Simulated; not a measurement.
TaAl3: stiffness from a series of strains

```
CELL_PARAMETERS angstrom
-1.92060 1.92060 4.27010
1.92060 -1.92060 4.27010
1.92060 1.92060 -4.27010
ATOMIC_POSITIONS crystal
Ta 0.50000 0.50000 0.00000
Al 0.00000 0.00000 0.00000
Al 0.75000 0.25000 0.50000
Al 0.25000 0.75000 0.50000
```

Atoms are numbered in the order listed.

The geometry is COD entry 4312726, unchecked; take it as a test cell.

No spin–orbit coupling, which matters for the heavy atoms here.

Level of theory: DFT, LDA, all-electron LAPW, scalar-relativistic.

Sampling and basis: a Γ-centred 15×15×15 k mesh, Fermi–Dirac smearing of 0.05 eV, basis error target 1 meV/atom, no spin polarisation.

The strain is applied along the Cartesian axes of the cell as listed (the other components stay zero). Fractional coordinates are held (clamped ions).

σ is the change of stress from the unstrained cell, whose pressure is -4.87 GPa (positive in compression); in σ tension is positive, so slopes are stress–strain coefficients at that pressure. In a metal the k mesh adds noise.

Only quantities that a quadratic follows smoothly over the whole series are listed; rougher ones are left out.

```tsv
εxx = εyy	σzz (GPa)	σxx (GPa)
-0.0200	-2.03	-7.32
-0.0100	-0.98	-3.46
0.0000	0.00	0.00
0.0200	1.78	5.87
```

**Question.** Fit the series and read off the stiffness at zero strain.

**Answer.** Least-squares fits y = p0 + p1 x + p2 x² to the rows give σzz (GPa): p1 = 95.2, p2 = -320; σxx (GPa): p1 = 330, p2 = -1800. So C13 + C23 = 95 GPa and C11 + C12 = 330 GPa, for these axes.

**Question.** One run, at εxx = εyy = 0.0100, is withheld. Predict its row.

**Answer.** The fits give 0.92, 3.12; the run gave 0.92, 3.10.

Run times: 5 timed runs behind this (inputs of 4 atoms) took 46 s to 3.1 min of wall time each (median 52 s), on one thread of AMD EPYC 9R45 (Zen 5) or Arm Neoverse V2. Launch command: `dft run input.yaml --threads 1 --pin off --max-ram 4096MiB --backend cpu --events-out ev --progress --plain --runs-dir out`. The hosts were shared, so the times are rough. The program was a development build.
